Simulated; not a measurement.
Mn$_{3}$GaC: reading a single point

```yaml
crystal:
  lattice:
    - [3.88164, 0.00000, 0.00000]
    - [0.00000, 3.88164, 0.00000]
    - [0.00000, 0.00000, 3.88164]
  atoms:
    - { symbol: Ga, position: [0.00000, 0.00000, 0.00000] }
    - { symbol: Mn, position: [0.00000, 0.50000, 0.50000] }
    - { symbol: Mn, position: [0.50000, 0.00000, 0.50000] }
    - { symbol: Mn, position: [0.50000, 0.50000, 0.00000] }
    - { symbol: C, position: [0.50000, 0.50000, 0.50000] }
```

The numbers come from plane-wave PAW DFT: r2SCAN, no spin polarisation, 500 eV, 9×9×9 Γ-centred k points, fermi-dirac occupations (width 0.1 eV). Nothing was relaxed.

Problem. Is the cell too large or too small?

Solution. The pressure is -20.9 GPa (compression positive), so with the atoms held at these fractions the cell would first shrink.

Problem. Is there a gap?

Solution. It is a metal, with about 7.7 states/eV a cell as the mean within 0.25 eV of the Fermi level, mostly Mn d (97 %).

Problem. What is the formation energy?

Solution. 0.27 eV an atom against the elements' usual phases (free molecules for gases, crystals otherwise, with no correction for O₂ or N₂), so at this geometry it isn't bound against them. Relaxing would lower it.

Problem. What do density and ELF say about some of the short contacts?

Solution. Mn–C at 1.94 Å: least valence density 0.80 e/Å³ and ELF 0.38 there. Ga–Mn at 2.74 Å: least valence density 0.23 e/Å³ and ELF 0.34 there. Both are smooth PAW fields, read partly inside the augmentation spheres.

Origin: a database entry at a rescaled volume. Caveats: no spin polarisation, so a magnetic state may lie lower; atoms or cell far from equilibrium.

Time and hardware: the run behind this (5 atoms in its input) needed 59 s (wall time) on one thread (processor not recorded). The program was a development build.
